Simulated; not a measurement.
Molecular dynamics on a 1×1×1 supercell (4 atoms) of TlBiTe2 (R-3m), relaxed with r2SCAN. Forces come from PBEsol in a PAW code: constant energy and volume (NVE), velocities drawn at 100 K, steps of 2 fs. Computed, non-magnetic; the trajectory is short and the cell small, so nothing here is a converged average.

```yaml
crystal:
  lattice:
    - [2.277386798, 1.3148498809, 7.9388563412]
    - [-2.277386798, 1.3148498809, 7.9388563412]
    - [0.0, -2.6296997617, 7.9388563412]
  atoms:
    - { symbol: Tl, position: [0.0, 0.0, 0.0] }
    - { symbol: Bi, position: [0.5, 0.5, 0.5] }
    - { symbol: Te, position: [0.7591329969, 0.7591329969, 0.7591329969] }
    - { symbol: Te, position: [0.2408670031, 0.2408670031, 0.2408670031] }
kpoints:
  mp_grid: { grid: [4, 4, 4] }
hamiltonian:
  xc: pbesol
scf:
  occupations: { method: fermi_dirac, width: 0.02 }
md:
  ensemble: nve
  temperature: 100
  timestep: 2.0
  n_steps: 40
  initial_velocities: maxwell_boltzmann
  seed: 355
```

Run as `dft run input.yaml --threads 4 --pin off --max-ram 3686MiB --backend cpu --events-out ev --progress --plain --runs-dir out`. It took 93 s on 4 threads of Arm Neoverse V1 (shared host), load about 0.9 per core; peak host memory 0.59 GiB.

Problem. How do temperature and energy develop?

Solution. The temperature goes from 100 K to 14 K in 80 fs. The atoms start on their lattice sites with kinetic energy alone, so much of it first passes into potential energy. The conserved energy stays within 0.00 meV an atom. By the last step the atoms have moved 0.07 Å in the root mean square, the drift of the whole cell taken out, 0.09 Å at most.
```tsv
step	t (fs)	T (K)	free energy F from step 0 (meV/atom)	kinetic energy (meV/atom)	largest force (eV/Å)
0	0	100	0.0	9.7	0.00
1	2	100	0.0	9.7	0.01
2	4	100	0.0	9.6	0.03
3	6	99	0.1	9.6	0.04
4	8	98	0.2	9.5	0.05
5	10	97	0.3	9.4	0.07
6	12	96	0.4	9.3	0.08
7	14	95	0.5	9.2	0.09
8	16	93	0.7	9.0	0.11
9	18	91	0.9	8.8	0.12
10	20	89	1.1	8.6	0.13
11	22	87	1.3	8.4	0.15
12	24	85	1.5	8.2	0.16
13	26	82	1.7	8.0	0.17
14	28	80	2.0	7.7	0.18
15	30	77	2.2	7.4	0.20
16	32	74	2.5	7.2	0.21
17	34	71	2.8	6.9	0.22
18	36	68	3.1	6.6	0.23
19	38	65	3.4	6.3	0.24
20	40	62	3.7	6.0	0.25
21	42	59	4.0	5.7	0.27
22	44	55	4.3	5.4	0.28
23	46	52	4.6	5.1	0.29
24	48	49	4.9	4.8	0.29
25	50	46	5.2	4.5	0.30
26	52	43	5.5	4.2	0.31
27	54	40	5.8	3.9	0.32
28	56	37	6.1	3.6	0.33
29	58	34	6.4	3.3	0.34
30	60	32	6.6	3.1	0.34
31	62	29	6.9	2.8	0.35
32	64	27	7.1	2.6	0.35
33	66	24	7.3	2.4	0.36
34	68	22	7.5	2.2	0.36
35	70	20	7.7	2.0	0.37
36	72	19	7.9	1.8	0.37
37	74	17	8.0	1.7	0.37
38	76	16	8.2	1.5	0.38
39	78	15	8.3	1.4	0.38
40	80	14	8.4	1.3	0.38
```

Positions (Å) and forces (eV/Å) at step 40:
```
Tl   0.003  -0.002   0.024    -0.012  -0.010   0.062
Bi   0.000  -0.030  11.929     0.017   0.074  -0.183
Te  -0.082   0.033  18.054     0.343  -0.063  -0.033
Te   0.077   0.020   5.690    -0.348  -0.001   0.154
```
